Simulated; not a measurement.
## SiTe2: the effect of functional

The system is SiTe2.

```
Te Si
1.0
     3.85048    0.00000    0.00000
    -1.92524    3.33462    0.00000
     0.00000    0.00000    7.17224
Te Si
2 1
Direct
  0.66667 0.33333 0.22659
  0.33333 0.66667 0.77341
  0.00000 0.00000 0.00000
```

The cell comes from a database or a generator and needn't be the stable form of this composition.

The cell isn't the ideal one: volume scaled by 1.04.

Alike in all runs:

```yaml
Program: an electronic-structure code
Task: single point
Potentials_or_basis: built-in PAW
k_mesh: 8 × 8 × 4
Occupations: fermi-dirac, width 0.05 eV
Spin: no spin polarisation
```

One run gave: pressure -2.0 GPa; largest force 0.24 eV/Å. Which functional did it use?
A. LDA
B. r2SCAN
C. PBEsol

B.

| functional | cutoff | pressure (GPa) | largest force (eV/Å) |
| --- | --- | --- | --- |
| LDA | 420 eV (not typed: the program's choice for these potentials) | -4.3 | 0.28 |
| PBEsol | 420 eV (not typed: the program's choice for these potentials) | -3.4 | 0.21 |
| r2SCAN | 500 eV (not typed: the program's choice for these potentials) | -2.0 | 0.24 |

Caveats: the PAW data sets come from PBE, with cores solved anew for the run's functional, which leaves a small shift of forces and pressure; this functional lacks dispersion, which binds the layers, so the pressure and a relaxed spacing across them are unreliable (some runs).

Runs at the PBE level aren't shown here.

Wall time of the runs with 3 atoms in the input: LDA single point, 3.2 s; PBEsol single point, 3.3 s; r2SCAN single point, 9.5 s. They ran on one thread of Intel Xeon at 2.3 GHz. Launch command: `dft run input.yaml --threads 1 --pin off --max-ram 3584MiB --backend cpu --events-out ev --progress --plain --runs-dir out`. This isn't a like-for-like benchmark. The hosts were shared with other jobs. The program was a development build.
